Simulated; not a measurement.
# CsMg3 (Pmm2): notebook, part 2 of 2

Earlier steps stand in the parts before.

## (4) Relaxation of cell and atoms, LDA, target pressure 10 GPa, at which the enthalpy is minimised

input.yaml reads:

```yaml
crystal:
  lattice:
    - [3.752604, 0.0, 0.0]
    - [0.0, 4.900757, 0.0]
    - [0.0, 0.0, 8.434517]
  atoms:
    - { symbol: Cs, position: [0.5, 0.0, 0.137593] }
    - { symbol: Mg, position: [0.5, 0.5, 0.749038] }
    - { symbol: Mg, position: [0.0, 0.5, 0.44918] }
    - { symbol: Mg, position: [0.0, 0.0, 0.664189] }
hamiltonian:
  xc: lda
  pseudopotentials: { kind: paw }
kpoints:
  mp_grid: { grid: [5, 5, 3] }
scf:
  occupations: { method: fermi_dirac, width: 0.05 }
output:
  forces: true
  stress: true
  eigenvalues: true
relax:
  f_tol: 0.01
  max_steps: 40
  cell: { stress_tol: 0.05, p_target: 10.0 }
```

Potentials or basis: built-in PAW.

Run with:

```console
> dft run input.yaml --threads 2 --pin off --max-ram 5632MiB --backend cpu --events-out ev --progress --plain --runs-dir out
```

The program printed:

```text
Warning: RAYON_NUM_THREADS=2 ignored (pool sized by the plan → 2); use --threads N
Engine: dft, x86_64-unknown-linux-gnu
Pseudopotentials: kind: paw
Pseudopotential: Cs, paw, valence charge 9, recommended cutoff 420 eV (normal), Cs.paw
Pseudopotential: Mg, paw, valence charge 10, recommended cutoff 420 eV (normal), Mg.paw
Functional definition: SPW92
  exchange = slater_x
  correlation = pw_c
Crystal: 4 atoms, lattice volume = 155.116 Å³
Basis set: ecut = 420 eV, 3029 PW (Γ)
Bands: 24, of which v1, the nominal top of the filled ones, is band 20 counted from 1 (19 counted from 0)
Symmetry: 4 space group operations
Space group: Pmm2 (ITA 25), of the structure as read, at distance tolerance 5.4e-5 Å
k-points: 18 of 75 (time reversal used)
Non-local potential: Cs, projectors of the file, l = 0: 3, l = 1: 2, l = 2: 2, l = 3: 2
Non-local potential: Mg, projectors of the file, l = 0: 3, l = 1: 2, l = 2: 1
PAW form: soft (Blöchl's): semilocal exchange-correlation on the pseudo side does not see the compensation charge
PAW frozen core: Cs, regenerated for the run's functional, and the local potential with it (the file was generated under x = pbe(κ = 0.804, μ = 0.2195149727645171), c = pbe(β = 0.06672455060314922))
[... 191 lines left out ...]
  E_closure    = -0.000000  (closes the sum)
  Σ components = -11207.838608   (vs F -11207.838608, Δ=0.00e0)
--- Forces (eV/Å), atoms counted from 1 ---
  atom   1  Cs     0.00000000     0.00000000    -0.00075528
  atom   2  Mg    -0.00000000     0.00000000    -0.00122052
  atom   3  Mg     0.00000000    -0.00000000    -0.00023326
  atom   4  Mg    -0.00000000    -0.00000000     0.00220997
  max |Σ_I F_I| component: 9.12e-7 eV/Å
--- Stress (GPa, compression-positive) ---
        9.993088       0.000000       0.000000
        0.000000      10.005486      -0.000000
        0.000000      -0.000000       9.989090
  P = ⅓ Tr σ = 9.9959 GPa (99.959 kbar)
--- Band table (eV; the first three rows and the last of 18) ---
  k-point 0: bands = ["-66.8240", "-66.8135", "-66.7986", "-34.2846", "-34.2789", "-34.2726", "-34.2666", "-34.2332", "-34.2231", "-34.2090", "-34.1993", "-34.1907", "-14.9784", "-2.1856", "-1.9607", "1.0329", "2.1569", "5.8997", "7.9352", "8.1104", "8.9706", "9.1560", "10.5648", "13.2517"]
  k-point 1: bands = ["-66.8240", "-66.8136", "-66.7986", "-34.2845", "-34.2787", "-34.2707", "-34.2668", "-34.2351", "-34.2229", "-34.2093", "-34.1993", "-34.1907", "-14.9749", "-2.3830", "-1.9496", "1.0336", "2.9948", "5.1637", "7.0392", "7.7660", "9.9887", "10.6586", "11.1059", "12.1081"]
  k-point 2: bands = ["-66.8240", "-66.8135", "-66.7986", "-34.2871", "-34.2771", "-34.2726", "-34.2648", "-34.2334", "-34.2228", "-34.2090", "-34.1996", "-34.1917", "-14.9743", "-2.1669", "-2.1181", "1.0359", "2.5065", "5.7793", "7.2020", "7.3373", "10.0889", "10.4203", "10.8036", "13.5768"]
  k-point 17: bands = ["-66.8223", "-66.8125", "-66.7975", "-34.2874", "-34.2688", "-34.2659", "-34.2651", "-34.2540", "-34.2291", "-34.2277", "-34.2185", "-34.1907", "-14.1311", "-3.4569", "-1.3211", "-1.2970", "5.5047", "6.6542", "7.1359", "8.0984", "8.9195", "9.9434", "10.8153", "11.9580"]
--- Relaxed structure (13 steps of the walk, 13 accepted, 1 SCFs on fresh bases) ---
  F+E_penalty+E_count = -11207.83860791 eV   max|allowed force component| = 2.210e-3 eV/Å   (the final SCF, on the basis selected at the relaxed cell)
  cell:  # Å, volume = 90.9319 Å³
    - [3.1219384089796036, 2.7403480402761826e-17, 4.7616533653071157e-32]
    - [3.578789512780933e-17, 5.079684686049738, -1.8708309857812938e-32]
    - [1.070250051905026e-31, -3.2198200714091884e-32, 5.7339665204292185]
  atoms:
    - { symbol: Cs, position: [0.5, -5.8130547688018315e-34, 0.15136389111857] }
    - { symbol: Mg, position: [0.5, 0.49999999999999994, 0.8115072572071568] }
    - { symbol: Mg, position: [3.844693668214293e-33, 0.49999999999999994, 0.38223112587405134] }
    - { symbol: Mg, position: [-1.2812580313583186e-33, 3.308145677604708e-34, 0.6548977258002222] }
```

Run time: 22 s. Hardware: 2 threads of Intel Xeon 6975P-C (Granite Rapids), shared host; peak memory 0.45 GiB.

What came out:

```yaml
Free_energy: -11207.8386 eV
Relaxed_volume: 22.73 Å³/atom
Relaxed_cell: a = 3.122 Å, b = 5.080 Å, c = 5.734 Å, α = 90.00°, β = 90.00°, γ = 90.00°
Space_group_after_relaxing_to_0.05_Å: Pmm2 (No. 25)
Energy_change_on_relaxing_the_enthalpy_is_what_falls: +235.6 meV/atom
Ionic_steps: 14
Pressure_after_relaxing: 10.0 GPa
Band_gap_on_the_k_mesh: none (metal or under the smearing width)
```

Forces in eV/Å, atoms in the order of the input:
```
Cs   0.000  0.000 -0.001
Mg   0.000  0.000 -0.001
Mg   0.000  0.000  0.000
Mg   0.000  0.000  0.002
```

Step by step:
```
step  energy change (eV)  largest force (eV/Å)  volume (Å³)
   1              0.0000                0.0922       155.12
   2             -0.0742                0.1552       135.87
   3              0.0698                0.2779       119.31
   4              0.4598                0.3394       104.72
   5              0.8655                0.1439        95.61
   6              0.8926                0.0474        94.63
   7              0.8676                0.0764        93.40
   8              0.9262                0.2735        91.58
   9              0.9161                0.1925        91.50
  10              0.8845                0.1606        91.93
  11              0.9708                0.0282        90.48
  12              0.9406                0.0130        90.95
  13              0.9418                0.0022        90.93
  14              0.9423                0.0022        90.93
```

Final structure:
```yaml
crystal:
  lattice:
    - [3.12194, 0.00000, 0.00000]
    - [0.00000, 5.07968, 0.00000]
    - [0.00000, 0.00000, 5.73397]
  atoms:
    - { symbol: Cs, position: [0.50000, 0.00000, 0.15136] }
    - { symbol: Mg, position: [0.50000, 0.50000, 0.81151] }
    - { symbol: Mg, position: [0.00000, 0.50000, 0.38223] }
    - { symbol: Mg, position: [0.00000, 0.00000, 0.65490] }
```

Caveat: the volume moved by over 15 %; the plane-wave basis is chosen anew once the cell has moved, so the energies of steps on either side of that aren't comparable; the PAW data sets come from PBE, with cores solved anew for the run's functional, which leaves a small shift of forces and pressure. The run has no spin-orbit coupling, so splittings on Cs are missing.

## (5) Summary

| cell | target pressure (GPa) | gap on the mesh (eV) | pressure (GPa) |
| --- | --- | --- | --- |
| relaxed to 2 GPa | 2 | none | 2.0 |
| relaxed to 5 GPa | 5 | none | 5.0 |
| relaxed to 10 GPa | 10 | none | 10.0 |

Alike in all rows: task relaxation of cell and atoms; level LDA; potentials or basis built-in PAW; no spin polarisation; k mesh 5 × 5 × 3; cutoff (eV) 420; smearing fermi-dirac 0.05 eV.

Caveats: the volume moved by over 15 %; the plane-wave basis is chosen anew once the cell has moved, so the energies of steps on either side of that aren't comparable; the PAW data sets come from PBE, with cores solved anew for the run's functional, which leaves a small shift of forces and pressure.

Absolute energies hang on the potentials; compare differences alone.
